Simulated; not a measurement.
Runs of the program on SnAs. The structure is cubic, space group Fm-3m (No. 225). The conventional cell has a = 5.681 Å, b = 5.681 Å, c = 5.681 Å, α = 90.00°, β = 90.00°, γ = 90.00°. Around Sn (site symmetry m-3m) lie 6 As at 2.84 Å. As (site symmetry m-3m) has 6 Sn at 2.84 Å as nearest neighbours.

```csv
task,level,potentials or basis,cell,k mesh,cutoff (eV),smearing,basis error allowed,mesh quality,gap on the mesh (eV),pressure (GPa)
band structure,PBEsol,"all-electron LAPW, scalar-relativistic",as given,8 × 8 × 8,228,fermi-dirac 0.05 eV,0.001 eV/atom,not flagged,-,1.4
single point,RPBE,"all-electron LAPW, scalar-relativistic",as given,8 × 8 × 8,227,gaussian 0.02 eV,0.001 eV/atom,not flagged,none,6.6
single point,PBE,"all-electron LAPW, scalar-relativistic",as given,4 × 4 × 4,209,fermi-dirac 0.03 eV,0.002 eV/atom,coarse,none,4.3
band structure,PBEsol,"all-electron LAPW, scalar-relativistic",as given,6 × 6 × 6,228,fermi-dirac 0.05 eV,0.001 eV/atom,coarse,-,1.1
band structure,PBEsol,"all-electron LAPW, non-relativistic",as given,8 × 8 × 8,227,fermi-dirac 0.05 eV,0.001 eV/atom,not flagged,-,(b)
single point,PBEsol,"all-electron LAPW, scalar-relativistic","atoms moved at random, drawn with an rms of 0.05 Å",8 × 8 × 8,234,fermi-dirac 0.05 eV,0.001 eV/atom,not flagged,none,1.4
single point,PBE,"all-electron LAPW, scalar-relativistic",as given,8 × 8 × 8,228,gaussian 0.021 eV,0.001 eV/atom,not flagged,none,(a)
single point,PBEsol,"all-electron LAPW, scalar-relativistic",as given,8 × 8 × 8,228,fermi-dirac 0.05 eV,0.001 eV/atom,not flagged,none,1.4
phonons,LDA,"all-electron LAPW, scalar-relativistic",as given,6 × 6 × 6,247,fermi-dirac 0.05 eV,0.001 eV/atom,coarse,none,-
band structure,PBEsol,"all-electron LAPW, inner shells corrected to Dirac's equation",as given,8 × 8 × 8,228,fermi-dirac 0.05 eV,0.001 eV/atom,not flagged,-,1.4
band structure,PBEsol,all-electron PAW datasets made for the crystal,as given,8 × 8 × 8,260,fermi-dirac 0.05 eV,-,not flagged,-,1.4
```

Alike in all rows: no spin polarisation.

Problem. Estimate the missing entries.

Solution. (a) 4.9; (b) 1.6.

Caveats: some runs use coarse meshes; spin-orbit coupling is left out, which moves the levels of the heavy elements (some runs); the k mesh is thin for a metal, which can move the energy by tens of meV per atom (some runs); relativity is left out, which matters for the heavier elements (some runs); a metal's response needs a denser mesh (some runs).

A k mesh can miss the band edges, and the runs leave out spin-orbit coupling on As, Sn.

A gap of «none» marks a metal or a gap under the smearing width.

The runs don't all hold the same shells in valence.

Wall-clock times: PBE single point (2 runs, 2 atoms), 3.2 to 8.5 s each; RPBE single point (2 atoms), 8.1 s; PBEsol band structure (5 runs, 2 atoms), 7.4 to 12 s each; LDA phonon run, 30 s; PBEsol single point (2 runs, 2 atoms), 8.4 s to 1.7 min each. They ran on one thread of Arm Neoverse V1 or Arm Neoverse V2. Launch command: `dft run input.yaml --threads 1 --pin off --max-ram 3072MiB --backend cpu --events-out ev --progress --plain --runs-dir out`. The times give a sense of scale, and aren't a controlled comparison. The hosts were shared, and the program was a development build.
